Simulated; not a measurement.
AlBW: the effect of strain

AlBW:

```
CELL_PARAMETERS angstrom
1.60080 -6.95295 0.00000
1.60080 6.95295 0.00000
0.00000 0.00000 2.97792
ATOMIC_POSITIONS crystal
Al 0.69731 0.30326 0.24143
Al 0.30022 0.70046 0.75080
B 0.54296 0.46964 0.25695
B 0.46237 0.53641 0.75409
W 0.07641 0.89570 0.76144
W 0.92074 0.09454 0.23528
```

The cell isn't the ideal one: all atoms moved at random, sigma 0.02 Å a component.

Alike in all runs:

| Item | Value |
| --- | --- |
| Program | unnamed code |
| Task | relaxation of the atoms |
| Functional | PBE |
| Potentials or basis | built-in PAW |
| Cutoff | 420 eV (not typed: the program's choice for these potentials) |
| k mesh | 7 × 7 × 7 |
| Occupations | fermi-dirac, width 0.05 eV |
| Spin | no spin polarisation |
| Kind of strain | uniaxial |

Each run relaxes the cell or the atoms first.

**Question.** One run gave: pressure 1.8 GPa. Which strain did it use?
A. -0.04
B. 0.02
C. 0.01
D. 0.04
E. 0

**Answer.** C.

```csv
strain,k mesh,pressure (GPa)
-0.04,7 × 7 × 8,16.0
-0.02,7 × 7 × 7,9.7
-0.01,7 × 7 × 7,6.9
0,7 × 7 × 7,4.2
0.01,7 × 7 × 7,1.8
0.02,7 × 7 × 7,-0.5
0.04,7 × 7 × 7,-4.7
```

Caveats: the thresholds are loose for stress.

Cost: 7 timed runs behind this (PBE relaxation; inputs of 6 atoms) took 75 to 97 s of wall time each (median 83 s), on 2 threads of Intel Xeon at 2.7 GHz. Launch command: `dft run input.yaml --threads 2 --pin off --max-ram 5632MiB --backend cpu --events-out ev --progress --plain --runs-dir out`. The hosts were shared, and the program was a development build.
